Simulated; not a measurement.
**CaSe (Fm-3m): thermal expansion from first principles**

Wanted: α(T), C_P(T) and B(T) of CaSe in the quasi-harmonic approximation.

Experimental results on record:
- heat capacity C_P per formula unit 48.1 J/mol/K near room temperature (given in “High-Throughput Prediction of Finite-Temperature Properties using the Quasi-Harmonic Approximation”, 2016, arXiv:1603.06924)

Main program and level: unnamed code; DFT LDA, scalar-relativistic, plane waves, PAW.

Most raw output is cut from this account.

The database entry behind the starting cell differs from later determinations by our own check (0.1 to 0.3 % short, probably kX units), so it need not match the best structure at ambient conditions.

**1. Set-up**

Symmetry: Fm-3m, No. 225, cubic system. The conventional cell has a = 5.912 Å, b = 5.912 Å, c = 5.912 Å, α = 90.00°, β = 90.00°, γ = 90.00°. Nearest to Ca lie 6 Se at 2.96 Å. Nearest to Se lie 6 Ca at 2.96 Å. Farther neighbours and most contacts between anions are not listed.

Structure file:

```cif
data_structure
_symmetry_space_group_name_H-M 'Fm-3m'
_symmetry_Int_Tables_number 225
_cell_length_a 5.9120
_cell_length_b 5.9120
_cell_length_c 5.9120
_cell_angle_alpha 90.000
_cell_angle_beta 90.000
_cell_angle_gamma 90.000
_cell_volume 206.63
loop_
_atom_site_label
_atom_site_type_symbol
_atom_site_symmetry_multiplicity
_atom_site_Wyckoff_symbol
_atom_site_fract_x
_atom_site_fract_y
_atom_site_fract_z
_atom_site_occupancy
Ca1 Ca 4 a 0.00000 0.00000 0.00000 1
Se1 Se 4 b 0.50000 0.00000 0.00000 1
```

**2. A first coarse run**

A cheap single point shows whether the cell is a metal or an insulator and how far it is from rest; that sets the k-mesh and the occupations of what follows.

The input, input.yaml:

```yaml
crystal:
  lattice:
    - [0.0, 2.956, 2.956]
    - [2.956, 0.0, 2.956]
    - [2.956, 2.956, 0.0]
  atoms:
    - { symbol: Ca, position: [0.0, 0.0, 0.0] }
    - { symbol: Se, position: [0.5, 0.5, 0.5] }
kpoints:
  mp_grid: { grid: [6, 6, 6] }
hamiltonian:
  xc: lda
scf:
  occupations: { method: gaussian, width: 0.1 }
  lower_state_search: "off"
output:
  forces: true
  stress: true
  eigenvalues: true
```

On the command line:

```console
dft run input.yaml --threads 4 --pin off --max-ram 16384MiB --backend cpu --events-out ev --progress --plain --runs-dir out
```

Wall time 0.94 s (4 threads of Arm Neoverse V1, shared host); peak memory 0.29 GiB; 1.6 s of CPU time.

This step gave:

| Item | Value |
| --- | --- |
| pressure | -3.112 GPa |
| gap on the k-mesh | 1.875 eV |
| volume per atom | 25.83 Å³/atom |

The start is under -3.1 GPa at this level and looks like an insulator or semiconductor on this mesh.

**3. Finding the static equilibrium**

The vibrations must be taken about the equilibrium of this functional, not about the starting cell, so the structure is relaxed.

input.yaml, the sections that differ from step 2:

```yaml
kpoints:
  mp_grid: { grid: [8, 8, 8] }
scf:
  occupations: { method: gaussian, width: 0.02 }
  lower_state_search: "off"
relax:
  adjacent_minimum: "off"
  f_tol: 0.005
  max_steps: 80
  cell: { stress_tol: 0.05 }
# crystal, hamiltonian, output: as in step 2
```

The job ended after 2.5 s (4 threads; peak memory 0.34 GiB).

The steps of the relaxation:

```
step  energy less that of the first step (eV)  largest force component (eV/Å)  pressure (GPa)  volume (Å³)
   1                                   0.0000                          0.0000           -3.12        51.66
   2                                  -0.0269                          0.0000            1.49        47.37
   3                                  -0.0321                          0.0000           -0.14        48.67
   4                                  -0.0322                          0.0000           -0.01        48.56
  5*                                  -0.0319                          0.0000           -0.01        48.56
```

Relaxation steps marked * repeat the geometry before them on a plane-wave basis chosen anew for their cell, so energy and pressure can jump there.

Forces are held to the 48 operations that the run works with; a distortion that breaks them can't arise in this run.

```
conventional cell, symmetrised  before  after  change
                         a (Å)   5.912  5.791  -2.0 %
                         b (Å)   5.912  5.791  -2.0 %
                         c (Å)   5.912  5.791  -2.0 %
              volume (Å³/atom)   25.83  24.28  -6.0 %
```

Final coordinates:

```xyz
2
Lattice="0.0000 2.8956 2.8956 2.8956 0.0000 2.8956 2.8956 2.8956 0.0000" Properties=species:S:1:pos:R:3 pbc="T T T"
Ca    0.0000    0.0000    0.0000
Se    2.8956    2.8956    2.8956
```

Numbers from this step:

* pressure: -0.006783 GPa
* gap on the k-mesh: 1.715 eV
* volume per atom: 24.28 Å³/atom

The relaxation ends with a pressure of -0.01 GPa.

**4. Relaxing to small residual forces and stress**

The relaxation is repeated with tighter thresholds on force and stress, since phonons are sensitive to what is left; a change of mesh or smearing in the input moves the cell too.

input.yaml, the sections that differ from step 3:

```yaml
crystal:
  lattice:
    - [0.0, 2.8956489215, 2.8956489215]
    - [2.8956489215, 0.0, 2.8956489215]
    - [2.8956489215, 2.8956489215, 0.0]
  atoms:
    - { symbol: Ca, position: [0.0, 0.0, 0.0] }
    - { symbol: Se, position: [0.5, 0.5, 0.5] }
scf:
  occupations: { method: fixed }
  lower_state_search: "off"
relax:
  adjacent_minimum: "off"
  f_tol: 0.001
  max_steps: 60
  cell: { stress_tol: 0.01 }
# kpoints, hamiltonian, output: as in step 3
```

Run time: 1.1 s. Hardware: 4 threads; peak memory 0.32 GiB; 3.5 s of CPU time.

Little changed from the start: no atom moved by 0.005 Å and no cell edge by 0.1 %.

This step gave:

- pressure: -0.006785 GPa

The residual pressure is -0.0068 GPa, small enough for phonons.

**5. A new level, relaxed again**

The functional, the potentials or the cutoff change, so the crystal is relaxed again at the new setting.

input.yaml, as its differences from that of step 4:

```diff
@@ -19,2 +19,4 @@
   eigenvalues: true
+basis:
+  ecutwfc: 550.0
 relax:
```

A higher cutoff as a rule lowers the total energy; the question is whether the property still moves.

Wall time 1.5 s (4 threads); peak memory 0.35 GiB; 5 s of CPU time.

Little changed from the start: no atom moved by 0.005 Å and no cell edge by 0.1 %.

Numbers from this step:

| Property | Result |
| --- | --- |
| pressure | -0.007423 GPa |

The residual pressure is -0.0074 GPa, small enough for phonons.

**6. The quasi-harmonic study, cutoff 550 eV, k-mesh 8×8×8**

The study relaxes the crystal at several strains, solves the phonons on some of them and minimises the free energy at each temperature (static energy, vibrations, the electrons in a metal, and PV under a set pressure); the q-mesh sets how far the force constants reach.

input.yaml, the sections that differ from step 5:

```yaml
output:
  eigenvalues: true
phonons:
  method: dfpt
  qmesh: [4, 4, 4]
  temperatures: { t_max: 800.0, t_step: 50 }
  thermal_expansion: {}
# crystal, kpoints, hamiltonian, scf, basis: as in step 5
# relax: removed
```

Run time: 14 min. Hardware: 4 threads; peak memory 1.6 GiB; 54 min of CPU time.

Numbers from this step:

| Property | Result |
| --- | --- |
| pressure | -0.007419 GPa |
| volume expansion coefficient at 298 K | 43.60 1e-6/K |
| C_P at 298 K | 24.18 J/mol-atom/K |
| entropy at 298 K | 34.55 J/mol-atom/K |
| isothermal bulk modulus at 298 K | 53.80 GPa |
| Grüneisen parameter at 298 K | 1.466 |
| volume at 298 K | 24.62 Å³/atom |
| principal linear expansion coefficients at 298 K | 14.53, 14.53, 14.53 1e-6/K |

Strained cells of the study; zero-point energy where phonons were solved; the pressures are stresses at a fixed cutoff and can carry an offset from the finite basis. Expansion cells, by row:

```
cell  |a| (Å)  |b| (Å)  |c| (Å)  V (Å³/atom)  E - E_lowest (meV/atom)  pressure, compression positive (GPa)  gap (eV)  zero-point energy (meV/atom)
   1    4.095    4.095    4.095        24.28                        0                                 -0.01     1.715                             -
   2    4.128    4.128    4.128        24.87                    2.464                                -1.312      1.78                             -
   3    4.063    4.063    4.063        23.71                    2.495                                 1.428     1.646                             -
   4    4.095    4.095    4.095        24.28                        0                                -0.014     1.715                         29.22
   5    4.116    4.116    4.116        24.65                    0.988                                -0.844     1.757                         28.53
   6    4.142    4.142    4.142        25.12                    4.931                                -1.823     1.807                         27.67
   7    4.165    4.165    4.165        25.55                    10.92                                -2.634     1.849                          26.9
   8    4.055    4.055    4.055        23.57                    3.916                                 1.808     1.628                             -
   9    4.075    4.075    4.075        23.92                    0.955                                 0.869     1.673                             -
  10    4.199    4.199    4.199        26.17                    23.13                                -3.678     1.906                             -
```

Quasi-harmonic; a, b, c are the run's own cell vectors. Expansion, by row:

```
T (K)  a (Å)  b (Å)  c (Å)  alpha (deg)  beta (deg)  gamma (deg)  cell volume (Å³/cell)  alpha_a (1e-6/K)  alpha_b (1e-6/K)  alpha_c (1e-6/K)  alpha_V (1e-6/K)  C_P (J/mol-atom/K)  C_V (J/mol-atom/K)  S (J/mol-atom/K)  B_T (GPa)  B_S (GPa)  Grueneisen  extrapolation  fit error (1e-6/K)
    0  4.102  4.102  4.102           60          60           60                  48.81                 0                 0                 0                 0                   0                   0                 0      56.47      56.47           -              0                   0
   50  4.102  4.102  4.102           60          60           60                  48.82              3.29              3.29              3.29              9.86               7.197               7.193             2.983       56.4      56.43       1.137              0                   0
  100  4.104  4.104  4.104           60          60           60                  48.87              9.18              9.18              9.18             27.53               16.68               16.61             11.29      56.01      56.22       1.366              0                   0
  150  4.106  4.106  4.106           60          60           60                  48.94             11.92             11.92             11.92             35.76               20.73               20.58             18.93      55.49      55.92       1.421              0                   0
  200  4.108  4.108  4.108           60          60           60                  49.04             13.25             13.25             13.25             39.76               22.59               22.34             25.18      54.94      55.57       1.444              0                0.01
  250  4.111  4.111  4.111           60          60           60                  49.14             14.02             14.02             14.02             42.07               23.59               23.23             30.34      54.36       55.2       1.457              0                0.01
298.1  4.114  4.114  4.114           60          60           60                  49.24             14.53             14.53             14.53              43.6               24.18               23.73             34.55       53.8      54.82       1.466              0                0.01
  300  4.114  4.114  4.114           60          60           60                  49.24             14.55             14.55             14.55             43.65                24.2               23.74              34.7      53.78      54.81       1.466              0                0.01
  350  4.117  4.117  4.117           60          60           60                  49.35             14.95             14.95             14.95             44.85               24.61               24.06             38.46      53.18      54.41       1.474              0                0.01
  400   4.12   4.12   4.12           60          60           60                  49.47             15.29             15.29             15.29             45.86               24.92               24.27             41.77      52.58      54.01        1.48              0                0.01
  450  4.124  4.124  4.124           60          60           60                  49.58             15.59             15.59             15.59             46.77               25.17               24.41             44.72      51.98       53.6       1.487              0                0.01
  500  4.127  4.127  4.127           60          60           60                   49.7             15.87             15.87             15.87             47.61               25.38               24.51             47.38      51.36      53.19       1.493              0                0.01
  550   4.13   4.13   4.13           60          60           60                  49.82             16.14             16.14             16.14             48.43               25.57               24.59             49.81      50.74      52.76       1.499              0                0.01
  600  4.133  4.133  4.133           60          60           60                  49.94             16.41             16.41             16.41             49.24               25.74               24.65             52.04      50.11      52.33       1.505              0                0.01
  650  4.137  4.137  4.137           60          60           60                  50.06             16.68             16.68             16.68             50.05               25.91               24.69             54.11      49.47       51.9       1.511              0                0.01
  700   4.14   4.14   4.14           60          60           60                  50.19             16.96             16.96             16.96             50.87               26.06               24.73             56.04      48.82      51.46       1.518              0                0.01
  750  4.144  4.144  4.144           60          60           60                  50.32             17.23             17.23             17.23              51.7               26.22               24.76             57.84      48.17      51.02       1.524              0                0.02
  800  4.148  4.148  4.148           60          60           60                  50.45             17.52             17.52             17.52             52.56               26.38               24.78             59.54      47.51      50.57       1.531              0                0.03
```

The expansion coefficient by temperature; values in 1e-6/K:

```
temperature (K)  volume  principal 1
              0       0            0
             50    9.86         3.29
            100    27.5         9.18
            150    35.8         11.9
            200    39.8         13.2
            250    42.1         14.0
            298    43.6         14.5
            300    43.6         14.6
            350    44.9         14.9
            400    45.9         15.3
            450    46.8         15.6
            500    47.6         15.9
            550    48.4         16.1
            600    49.2         16.4
            650    50.0         16.7
            700    50.9         17.0
            750    51.7         17.2
            800    52.6         17.5
```

At 298 K the volume expansion is 43.6 × 10⁻⁶/K and B_T is 53.8 GPa.

(Part 1 of 2 ends here.)

[Logs are printed without paths, hosts, clocks, repeated set-up lines and the standing remarks that a program may print on its own settings, such as how far it seeks lower states.]

[Hosts, paths, dates, database ids (printed as entryN), source tags and the programs' standing remarks are cut or masked in the printed files.]

[A step with changed settings may run another functional than the one named; its input shows which.]
